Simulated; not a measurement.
## CoMo₂S₄: does the functional change the magnetic order?

```
CELL_PARAMETERS angstrom
6.34808 -1.63850 0.00000
6.34808 1.63850 0.00000
-5.07699 0.00000 10.64531
ATOMIC_POSITIONS crystal
Co 0.00000 0.00000 0.00000
Mo 0.25690 0.25690 0.15475
Mo 0.74310 0.74310 0.34525
S 0.36220 0.36220 0.01140
S 0.63780 0.63780 0.48860
S 0.10450 0.10450 0.22055
S 0.89550 0.89550 0.27945
Co 0.00000 0.00000 0.50000
Mo 0.25690 0.25690 0.65475
Mo 0.74310 0.74310 0.84525
S 0.36220 0.36220 0.51140
S 0.63780 0.63780 0.98860
S 0.10450 0.10450 0.72055
S 0.89550 0.89550 0.77945
```

The same starts (parallel, antiparallel patterns that fit this cell, and no moments) were run with plane-wave PAW DFT (atoms fixed, collinear spin, no spin-orbit coupling; 7×7×2 Γ-centred mesh, fermi-dirac occupations of width 0.050 eV) at these levels: PBE, 420 eV; r2SCAN, 500 eV.

Q: How do order, exchange and moments depend on the level?

A: The runs give, at zero smearing:

```json
{"level": "PBE", "lowest state": "parallel moments", "mean moment on Co (μB)": "1.44", "parallel less best compensated antiparallel (meV per Co)": "-14", "gain over no moments (meV per Co)": "65"}
{"level": "r2SCAN", "lowest state": "parallel moments", "mean moment on Co (μB)": "1.86", "parallel less best compensated antiparallel (meV per Co)": "-21", "gain over no moments (meV per Co)": "480"}
```

Site moments are taken in small spheres that don't touch (radius about 0.4 of the atom's shortest bond), so those of the magnetic atoms read low. Both levels favour parallel moments: the difference runs from -21 to -14 meV per Co. The moment grows from 1.44 μB under PBE to 1.86 μB under r2SCAN.

The cell is that of a Crystallography Open Database entry, unchanged but doubled along one cell vector so that moments can oppose.

Caveats: only orders that fit this cell were tried, so the true order may need a larger cell or canted moments; atoms and cell are held at the entry's values; differences under about 5 meV per magnetic atom weren't tested against a denser mesh or another U, and are taken as unresolved; r2SCAN overestimates the moments and magnetic energies of itinerant metals; the state without moments isn't the paramagnet, so the last column is no ordering energy, and a U inflates it; the nearest magnetic pairs stand parallel in every state found, so their coupling isn't measured.
